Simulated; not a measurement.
**K3BrO (Pm-3m): equation of state with a fit in Python**

Wanted for K3BrO (Pm-3m): an equation of state with a fit.

Program: an electronic-structure code through its Python package. Level of theory: DFT PBE, plane waves, PAW. These are calculated values, not measurements.

### 1 Starting point

Symmetry: Pm-3m, No. 221, cubic system. Conventional cell: a = 5.190 Å, b = 5.190 Å, c = 5.190 Å, α = 90.00°, β = 90.00°, γ = 90.00°. K (site symmetry 4/mmm) has 2 O at 2.60 Å and 8 K at 3.67 Å and 4 Br at 3.67 Å as nearest neighbours. Br (site symmetry m-3m) has 12 K at 3.67 Å as nearest neighbours. O (site symmetry m-3m) has 6 K at 2.60 Å as nearest neighbours.

The script holds or builds the structure itself.

### 2 The script

Contents of eos.py:

```python
import warnings

import dft as az
from ase.eos import EquationOfState
from ase.units import GPa
import numpy as np

VECTORS = np.array([
    [5.1903, 0.0, 0.0],
    [0.0, 5.1903, 0.0],
    [0.0, 0.0, 5.1903],
])
SITES = [
    ('K', (0.0, 0.0, 0.5)),
    ('K', (0.0, 0.5, 0.0)),
    ('K', (0.5, 0.0, 0.0)),
    ('Br', (0.5, 0.5, 0.5)),
    ('O', (0.0, 0.0, 0.0)),
]


def build(cell):
    crystal = az.Crystal(lattice=az.Lattice.of(cell))
    for symbol, position in SITES:
        crystal = crystal.atom(symbol, position)
    return crystal

warnings.simplefilter('ignore', az.DeckWarning)

volumes, energies, pressures = [], [], []
for scale in np.linspace(0.9, 1.1, 9):
    cell = VECTORS * scale ** (1 / 3)
    model = (
        build(cell).calculation()
        .functional(az.Functional.PBE)
        .basis(17 * az.Ha)
        .occupations('fixed')
        .kpoints(4, 4, 4)
        .stress()
    )
    r = model.run(threads=1, pin='off').report
    volumes.append(abs(np.linalg.det(cell)) / len(SITES))
    energies.append(r['free_energy_ev'] / len(SITES))
    pressures.append(np.trace(r['stress_gpa']) / 3)
    print(f'V = {volumes[-1]:8.4f} A^3/atom  F = {energies[-1]:.5f} eV/atom  P = {pressures[-1]:8.3f} GPa')

eos = EquationOfState(volumes, energies, eos='vinet')
v0, e0, bulk = eos.fit()
print(f'V0 = {v0:.4f} A^3/atom, E0 = {e0:.5f} eV/atom, B = {bulk / GPa:.1f} GPa')
eos.plot('eos.png')
```

### 3 The calls as engine input

The engine receives this input (first run):

```yaml
crystal:
  lattice:
    - [5.0111795529186, 0.0, 0.0]
    - [0.0, 5.0111795529186, 0.0]
    - [0.0, 0.0, 5.0111795529186]
  atoms:
    - { symbol: K, position: [0.0, 0.0, 0.5] }
    - { symbol: K, position: [0.0, 0.5, 0.0] }
    - { symbol: K, position: [0.5, 0.0, 0.0] }
    - { symbol: Br, position: [0.5, 0.5, 0.5] }
    - { symbol: O, position: [0.0, 0.0, 0.0] }
basis:
  ecutwfc: 462.593566181796
kpoints:
  mp_grid:
    grid: [4, 4, 4]
hamiltonian:
  xc: pbe
scf:
  occupations:
    method: fixed
output:
  stress: true
```

### 4 Launch

Launch:

```bash
$ python eos.py
```

Output:

```text
V =  25.1681 A^3/atom  F = -1593.58628 eV/atom  P =    4.179 GPa
V =  25.8672 A^3/atom  F = -1593.60238 eV/atom  P =    3.224 GPa
V =  26.5663 A^3/atom  F = -1593.61459 eV/atom  P =    2.391 GPa
V =  27.2654 A^3/atom  F = -1593.62335 eV/atom  P =    1.663 GPa
V =  27.9645 A^3/atom  F = -1593.62919 eV/atom  P =    1.027 GPa
V =  28.6636 A^3/atom  F = -1593.63243 eV/atom  P =    0.470 GPa
V =  29.3627 A^3/atom  F = -1593.63339 eV/atom  P =   -0.019 GPa
V =  30.0619 A^3/atom  F = -1593.63236 eV/atom  P =   -0.447 GPa
V =  30.7610 A^3/atom  F = -1593.62957 eV/atom  P =   -0.822 GPa
V0 = 29.3329 A^3/atom, E0 = -1593.63338 eV/atom, B = 19.2 GPa
```

Run time: 27 s. Hardware: 1 thread, shared host.

### 5 Inputs of later runs

The engine's inputs for some of the other runs:

Run 2, against run 1:

```diff
@@ -3,3 +3,3 @@
-    - [5.0111795529186, 0.0, 0.0]
-    - [0.0, 5.0111795529186, 0.0]
-    - [0.0, 0.0, 5.0111795529186]
+    - [5.057156245446293, 0.0, 0.0]
+    - [0.0, 5.057156245446293, 0.0]
+    - [0.0, 0.0, 5.057156245446293]
```

Run 3, against run 1:

```diff
@@ -3,3 +3,3 @@
-    - [5.0111795529186, 0.0, 0.0]
-    - [0.0, 5.0111795529186, 0.0]
-    - [0.0, 0.0, 5.0111795529186]
+    - [5.102311815502936, 0.0, 0.0]
+    - [0.0, 5.102311815502936, 0.0]
+    - [0.0, 0.0, 5.102311815502936]
```

Run 7, against run 1:

```diff
@@ -3,3 +3,3 @@
-    - [5.0111795529186, 0.0, 0.0]
-    - [0.0, 5.0111795529186, 0.0]
-    - [0.0, 0.0, 5.0111795529186]
+    - [5.2754020107761335, 0.0, 0.0]
+    - [0.0, 5.2754020107761335, 0.0]
+    - [0.0, 0.0, 5.2754020107761335]
```

Lines on the test bed's own set-up are left out of the output.

### 6 Run by run

One row for each of the 9 runs:

```tsv
run	volume (Å³/atom)	energy from run 7 (meV/atom)	pressure (GPa)	gap on the mesh (eV)	SCF cycles	CPU time (s)
1	25.168	47.11	4.18	1.09	7	2.6
2	25.867	31.01	3.22	1.05	7	2.6
3	26.566	18.80	2.39	1.02	7	2.5
4	27.265	10.04	1.66	0.98	6	2.7
5	27.965	4.20	1.03	0.95	6	2.2
6	28.664	0.96	0.47	0.92	7	2.2
7	29.363	0.00	-0.02	0.89	7	2.7
8	30.062	1.03	-0.45	0.86	7	2.8
9	30.761	3.82	-0.82	0.84	7	2.1
```

### 7 Outcome

```
                      quantity           value
                 runs compared               9
               range of energy  47.11 meV/atom
lowest point, volume (Å³/atom)          29.363
      equilibrium volume (fit)   29.33 Å³/atom
            bulk modulus (fit)          19 GPa
```

**Reading.** A third-order Birch-Murnaghan fit through the 9 points (the script's own form differs a little) has its minimum at 29.33 Å³ an atom, 4.9 % above the typed cell, with a bulk modulus of 19 GPa and dB/dP = 4.5. From that minimum the energy rises by 47.1 meV an atom on the compressed side and 3.8 meV on the expanded side. What to keep in mind:
- For a gap this small the mesh is coarse, and bands can meet between its points.
- Pressure is positive in compression.
- The structure comes from a database of computed cells and needn't be a stable or known phase.
